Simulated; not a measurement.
# NbC (Niobocarbide) (Fm-3m): notebook

One crystal, NbC (Niobocarbide), is run at these levels: PBEsol, PBE; tasks: relaxation of cell and atoms.

All numbers are computed with an electronic-structure code; they aren't measurements. Logs are shortened: lines on timing, memory, paths and dates and some standing lists are left out, and cuts for length are marked.

### 1 The structure

Symmetry: Fm-3m, No. 225, cubic system. Conventional cell: a = 4.469 Å, b = 4.469 Å, c = 4.469 Å, α = 90.00°, β = 90.00°, γ = 90.00°. Nb (site symmetry m-3m) has 6 C at 2.23 Å as nearest neighbours. C (site symmetry m-3m) is surrounded by 6 Nb at 2.23 Å.

### 2 Relaxation of cell and atoms, PBEsol

input.yaml reads:

```yaml
crystal:
  lattice:
    - [0.0, 2.23455, 2.23455]
    - [2.23455, 0.0, 2.23455]
    - [2.23455, 2.23455, 0.0]
  atoms:
    - { symbol: Nb, position: [0.0, 0.0, 0.0] }
    - { symbol: C, position: [0.5, 0.5, 0.5] }
kpoints:
  mp_grid: { grid: [10, 10, 10] }
scf:
  occupations: { method: fermi_dirac, width: 0.05 }
hamiltonian:
  xc: pbesol
  pseudopotentials: { kind: all_electron, lapw: { basis_error: 0.001 } }
output:
  forces: true
  stress: true
relax:
  f_tol: 0.005
  max_steps: 60
  cell: {}
```

Potentials or basis: all-electron LAPW, scalar-relativistic.

Started as:

```console
dft run input.yaml --threads 1 --pin off --max-ram 3072MiB --backend cpu --events-out ev --progress --plain --runs-dir out
```

The log of the run:

```text
Warning: RAYON_NUM_THREADS=1 ignored (pool sized by the plan → 1); use --threads N
The last accepted step is kept in <dir> (removed where the run ends without a failure and the disk answers)
LAPW: plane waves up to 8.955 Å⁻¹, error target 1.0e-3 eV per atom; small_component_spin mean_spin; C in spheres of 0.951 Å, 6 of its electrons in bands, Dirac shells []; Nb in spheres of 1.216 Å, 31 of its electrons in bands, Dirac shells [] (how accurate: hamiltonian.pseudopotentials.lapw.basis_error, Limitations)
Engine: dft, aarch64-unknown-linux-gnu
Pseudopotentials: kind: all_electron
Pseudopotential: Nb, LAPW, valence charge 31, lapw/all_electron/scalar/gaussian/Nb, Koelling and Harmon's equation, gaussian nucleus
Pseudopotential: C, LAPW, valence charge 6, lapw/all_electron/scalar/gaussian/C, Koelling and Harmon's equation, gaussian nucleus
Functional definition: PBEsol
  exchange = pbesol_x
  correlation = pbesol_c
Crystal: 2 atoms, lattice volume = 22.315 Å³
Basis set: ecut = 305.5322057708692 eV, 283 PW (Γ), exchange–correlation at level 2
Bands: 23, of which v1, the nominal top of the filled ones, is band 19 counted from 1 (18 counted from 0)
Symmetry: 48 space group operations
Space group: Fm-3m (ITA 225), of the structure as read, at distance tolerance 2.8e-5 Å
k-points: 47 of 1000
Non-local potential: Nb, projectors of the file, none
Non-local potential: C, projectors of the file, none
Initial density: superposition of atomic densities (chi_scale 0.1, normalization cell, long waves kept (reshape's long-wave potential 0.00 eV rms))
Initial wavefunctions: plane waves of lowest kinetic energy (no species holds an atomic orbital)
Functional: x = pbesol(κ = 0.804, μ = 0.12345679012345678), c = pbesol(β = 0.046)
iter 1 solved again at ethr=2.57e-2 eV; its pass at ethr=1.00e-1 eV (dr2=9.50e0 eV) is discarded
SCF iter   1: F=—  HF=-104926.370673 eV  |F-HF|=—  |Δ(HF+E_count)|=         —  Δρ=1.78e-1  dr2=9.50e0  ethr=2.57e-2  ⟨swp⟩=2.0  Hψ=6885  notcnv=0
preconditioner: auto → Kerker (q_TF=auto, 2.968 Å⁻¹)  [metal: Δε(μ)=0.033 eV  Ē_g=20.133 eV  σ=0.050 eV  W_gap=0.16  n_scr=14 (ndim 8)  ℏωp=30.4 eV  f_vac=0.000  D(μ)=0.60/eV (n_scr^D=0)]
iter 2 solved again at ethr=7.31e-4 eV; its pass at ethr=2.57e-2 eV (dr2=2.70e-1 eV) is discarded
SCF iter   2: F=—  HF=-104922.840288 eV  |F-HF|=—  |Δ(HF+E_count)|=    3.53e0  Δρ=3.41e-2  dr2=2.70e-1  ethr=7.31e-4  ⟨swp⟩=2.0  Hψ=5414  notcnv=0
preconditioner: auto → none  [insulator: Δε(μ)=0.298 eV  Ē_g=9.463 eV  σ=0.050 eV  W_gap=0.88  n_scr=14 (ndim 8)  ℏωp=23.6 eV  f_vac=0.000  D(μ)=0.26/eV (n_scr^D=0)  ε∞_Penn≈7.2]
SCF iter   3: F=—  HF=-104922.798578 eV  |F-HF|=—  |Δ(HF+E_count)|=         —  Δρ=1.45e-2  dr2=2.33e-2  ethr=7.31e-4  ⟨swp⟩=4.0  Hψ=9882  notcnv=0
the basis was enlarged: its passes take 90.3 KiB over the memory plan, 1 of 1 planned eigensolver slots
automatic band count: the SCF goes on with 27 bands, as 23 were too few: the levels above may hold too much charge
SCF iter   4: F=—  HF=-104922.777856 eV  |F-HF|=—  |Δ(HF+E_count)|=   2.07e-2  Δρ=2.96e-3  dr2=2.28e-3  ethr=6.31e-5  ⟨swp⟩=2.1  Hψ=3841  notcnv=0
SCF iter   5: F=—  HF=-104922.777358 eV  |F-HF|=—  |Δ(HF+E_count)|=   4.98e-4  Δρ=3.93e-4  dr2=3.79e-5  ethr=6.17e-6  ⟨swp⟩=2.0  Hψ=3516  notcnv=0
[... 32 lines left out ...]
Basis set: ecut = 308.2730001628897 eV, 283 PW (Γ), exchange–correlation at level 2
iter 1 solved again at ethr=1.73e-10 eV; its pass at ethr=1.00e-1 eV (dr2=6.40e-8 eV) is discarded
SCF iter   1: F=—  HF=-104922.781252 eV  |F-HF|=—  |Δ(HF+E_count)|=         —  Δρ=1.81e-5  dr2=6.46e-8  ethr=1.73e-10  ⟨swp⟩=4.8  Hψ=6489  notcnv=0
preconditioner: auto → none  [insulator: Δε(μ)=0.262 eV  Ē_g=14.097 eV  σ=0.050 eV  W_gap=0.85  n_scr=14 (ndim 8)  ℏωp=23.7 eV  f_vac=0.000  D(μ)=0.28/eV (n_scr^D=0)  ε∞_Penn≈3.8]
SCF iter   2: F=-104922.781251 eV  HF=-104922.781251 eV  |F-HF|=3.29e-8  |Δ(HF+E_count)|=   8.93e-7  Δρ=1.20e-5  dr2=3.31e-8  ethr=1.73e-10  ⟨swp⟩=2.3  Hψ=3536  notcnv=0
SCF 4 converged in 2 iterations: F = -104922.781251 eV  dr2 = 3.31e-8
relax step   4: F+E_penalty+E_count = -104922.78125108 eV  Δ(F+E_penalty+E_count) = -5.001e-7 eV  max|allowed force component| = 7.231e-31 eV/Å  Δτ_max = 0.0000 Å  P = +0.004 GPa  Ω = 22.018 Å³  (2 SCF iters, accepted)
iter 1 solved again at ethr=8.96e-11 eV; its pass at ethr=1.00e-1 eV (dr2=3.32e-8 eV) is discarded
SCF iter   1: F=—  HF=-104922.781252 eV  |F-HF|=—  |Δ(HF+E_count)|=         —  Δρ=1.20e-5  dr2=3.32e-8  ethr=8.96e-11  ⟨swp⟩=3.0  Hψ=5998  notcnv=0
preconditioner: auto → none  [insulator: Δε(μ)=0.262 eV  Ē_g=14.096 eV  σ=0.050 eV  W_gap=0.85  n_scr=14 (ndim 8)  ℏωp=23.7 eV  f_vac=0.000  D(μ)=0.28/eV (n_scr^D=0)  ε∞_Penn≈3.8]
SCF iter   2: F=-104922.781252 eV  HF=-104922.781252 eV  |F-HF|=2.37e-8  |Δ(HF+E_count)|=   8.70e-7  Δρ=7.64e-6  dr2=1.52e-8  ethr=8.96e-11  ⟨swp⟩=2.4  Hψ=3548  notcnv=0
SCF 5 converged in 2 iterations: F = -104922.781252 eV  dr2 = 1.52e-8
relax step   5: F+E_penalty+E_count = -104922.78125155 eV  Δ(F+E_penalty+E_count) = -4.723e-7 eV  max|allowed force component| = 7.601e-31 eV/Å  Δτ_max = 0.0000 Å  P = -0.000 GPa  Ω = 22.018 Å³  stress off target by 3.43e-4 GPa  SCF on the basis re-selected at this cell (its energy is not comparable with the rows above)  (2 SCF iters)
basis re-selected at this cell: Δ(F+E_penalty+E_count) = -4.723e-7 eV, ΔP = -0.004 GPa vs the last step (what re-selecting the basis moved, after the strain that the cell walked since its last selection, with what the two solves' SCF thresholds leave and, on support functions, any second-order correction that the steps lacked; it is no measure of the basis error at this ecutwfc). This SCF's stress stands 3.43e-4 GPa from its target on what of the cell is left free (relax.cell.stress_tol is 5.00e-2 GPa) and its largest allowed force component is 7.60e-31 eV/Å (relax.f_tol is 5.00e-3 eV/Å): within both
SCF converged after 2 iterations
Free energy (F): -104922.781252 eV
Harris-Foulkes:  -104922.781252 eV  (|F-HF|=2.37e-8)
Internal energy: -104922.778442 eV  (E = F + TS)
E sigma→0 (E₀):  -104922.779847 eV
Entropy (-TS):   -0.002810 eV (-1.405 meV/atom)
Fermi energy:    20.733947 eV
--- Per-component energies (eV) ---
  E_band       = -4977.510722
  E_kinetic    = 108502.546603
  E_xc         = -3325.759535
  E_electrostatic = -210099.565509  (all electrons and nuclei)
  E_smearing   = -0.002810  (= −TS)
  E_closure    = 0.000000  (closes the sum)
  E_atoms      = -104900.971647  (free atoms, spherical and without spin; not in F)
  Σ components = -104922.781252   (vs F -104922.781252, Δ=0.00e0)
  Basis errors (estimates in eV, not in F): energy 3.9e-4 per atom: plane waves 3.5e-4 (2.0e-4 summed), levels above the bands 3.6e-127, relativity 1.1e-8, radial functions 4.2e-5, core shells 2.1e-13; eigenvalues (radial functions only) 2.5e-5; not estimated: angular momenta, meshes, grids; target (lapw.basis_error) 1.0e-3; muffin-tin radii C 0.947 Å, Nb 1.211 Å
--- Forces (eV/Å), atoms counted from 1 ---
  atom   1  Nb    -0.00000000    -0.00000000    -0.00000000
  atom   2  C      0.00000000     0.00000000     0.00000000
  max |Σ_I F_I| component: 1.37e-30 eV/Å
--- Stress (GPa, compression-positive) ---
       -0.000343      -0.000000      -0.000000
       -0.000000      -0.000343       0.000000
       -0.000000       0.000000      -0.000343
  P = ⅓ Tr σ = -0.0003 GPa (-0.003 kbar)
--- Relaxed structure (4 steps of the walk, 4 accepted, 1 SCFs on fresh bases) ---
  F+E_penalty+E_count = -104922.78125155 eV   max|allowed force component| = 7.601e-31 eV/Å   (the final SCF, on the basis selected at the relaxed cell)
  cell:  # Å, volume = 22.0182 Å³
    - [-9.074638648820009e-34, 2.224594350689745, 2.224594350689745]
    - [2.224594350689745, 4.36440508794211e-34, 2.224594350689745]
    - [2.224594350689745, 2.224594350689745, 1.9553490176236828e-33]
  atoms:
    - { symbol: Nb, position: [-2.4689475822230587e-36, 2.9178471426274575e-36, 4.8256702743462496e-36] }
    - { symbol: C, position: [0.5, 0.5, 0.5] }
```

Wall time 23 s (1 thread of Arm Neoverse V1, shared host); peak memory 0.3 GiB.

What came out:

| Property | Result |
| --- | --- |
| Free energy | -104922.7813 eV |
| Relaxed volume | 11.01 Å³/atom |
| Relaxed cell | a = 3.146 Å, b = 3.146 Å, c = 3.146 Å, α = 60.00°, β = 60.00°, γ = 60.00° |
| Space group after relaxing (to 0.05 Å) | Fm-3m (No. 225) |
| Energy gained by relaxing | 2.0 meV/atom |
| Ionic steps | 5 |
| Pressure after relaxing | 0.0 GPa |

The path:
```csv
step,energy change (eV),largest force (eV/Å),volume (Å³)
1,0.0000,0.0000,22.32
2,-0.0028,0.0000,21.87
3,-0.0039,0.0000,22.02
4,-0.0039,0.0000,22.02
5,-0.0039,0.0000,22.02
```

Final structure:
```
CELL_PARAMETERS angstrom
0.00000 2.22459 2.22459
2.22459 0.00000 2.22459
2.22459 2.22459 0.00000
ATOMIC_POSITIONS crystal
Nb 0.00000 0.00000 0.00000
C 0.50000 0.50000 0.50000
```

### 3 Relaxation of cell and atoms, PBE

Edit input.yaml of step 2 so:

```diff
@@ -13,3 +13,3 @@
 hamiltonian:
-  xc: pbesol
+  xc: pbe
   pseudopotentials: { kind: all_electron, lapw: { basis_error: 0.001 } }
@@ -19,3 +19,3 @@
 relax:
-  f_tol: 0.005
+  f_tol: 0.02
   max_steps: 60
```

Potentials or basis: all-electron LAPW, scalar-relativistic.

Started as:

```console
dft run input.yaml --threads 1 --pin off --max-ram 3072MiB --backend cpu --events-out ev --progress --plain --runs-dir out
```

It took 20 s on 1 thread of Arm Neoverse V1, shared host; peak memory 0.3 GiB.

The run converged. Its results:

| Item | Value |
| --- | --- |
| Free energy | -104983.6868 eV |
| Relaxed volume | 11.27 Å³/atom |
| Relaxed cell | a = 3.171 Å, b = 3.171 Å, c = 3.171 Å, α = 60.00°, β = 60.00°, γ = 60.00° |
| Space group after relaxing (to 0.05 Å) | Fm-3m (No. 225) |
| Energy gained by relaxing | 1.1 meV/atom |
| Ionic steps | 4 |
| Pressure after relaxing | 0.0 GPa |

The path:
```tsv
step	energy change (eV)	largest force (eV/Å)	volume (Å³)
1	0.0000	0.0000	22.32
2	-0.0017	0.0000	22.66
3	-0.0022	0.0000	22.55
4	-0.0022	0.0000	22.55
```

Final structure:
```
Nb C
1.0
     0.00000    2.24226    2.24226
     2.24226    0.00000    2.24226
     2.24226    2.24226    0.00000
Nb C
1 1
Direct
  0.00000 0.00000 0.00000
  0.50000 0.50000 0.50000
```
